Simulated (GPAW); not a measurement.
Write an ASE script for GPAW 26.7.0 that does the following.

```
Task                : single point
Functional          : PBE
Potentials or basis : GPAW PAW data sets (gpaw-data 1.2.1)
Cutoff              : 600 eV
Basis               : pw
k mesh              : 8 × 8 × 8
Occupations         : gaussian, width 0.03 eV
Spin                : no spin polarisation
Maxiter             : 150
```

The structure of InTe lies in POSCAR:

```
InTe
1.0
    0.0000000000      3.0800000000      3.0800000000
    3.0800000000      0.0000000000      3.0800000000
    3.0800000000      3.0800000000      0.0000000000
Te In
1 1
Direct
    0.5000000000      0.5000000000      0.5000000000
    0.0000000000      0.0000000000      0.0000000000
```

These files were run (other wordings do the same):

run.py

```python
from ase.dft.bandgap import bandgap
from ase.io import read, write
from ase.units import GPa
from gpaw import GPAW, PW

atoms = read('POSCAR')

calc = GPAW(mode=PW(600),
            xc='PBE',
            kpts={'size': (8, 8, 8), 'gamma': True},
            occupations={'name': 'methfessel-paxton', 'order': 0, 'width': 0.03},
            nbands=18,
            convergence={'density': 1e-05, 'energy': 1e-05},
            maxiter=150,
            txt='gpaw.txt')
atoms.calc = calc
energy = atoms.get_potential_energy()
forces = atoms.get_forces()
stress = atoms.get_stress()
calc.write('gs.gpw')
write('result.traj', atoms)
print(f'Energy: {energy:.6f} eV')
print('Forces (eV/A):')
print(forces.round(4))
print('Stress (GPa):', (stress / GPa).round(3))
print('Fermi level:', round(calc.get_fermi_level(), 4), 'eV')
print(f'Gap: {bandgap(calc)[0]:.4f} eV, direct: {bandgap(calc, direct=True)[0]:.4f} eV')
```

Potentials or basis: GPAW PAW data sets (gpaw-data 1.2.1), pw.

The run is started by

```bash
$ OMP_NUM_THREADS=1 python run.py
```

Results of the run:

```json
{"Pressure": "2.6 GPa", "Band gap on the k mesh": "none (metal or under the smearing width)"}
```

Run time: 15 s on 1 thread of Arm Neoverse V1, on a shared host, peak memory 0.17 GiB.
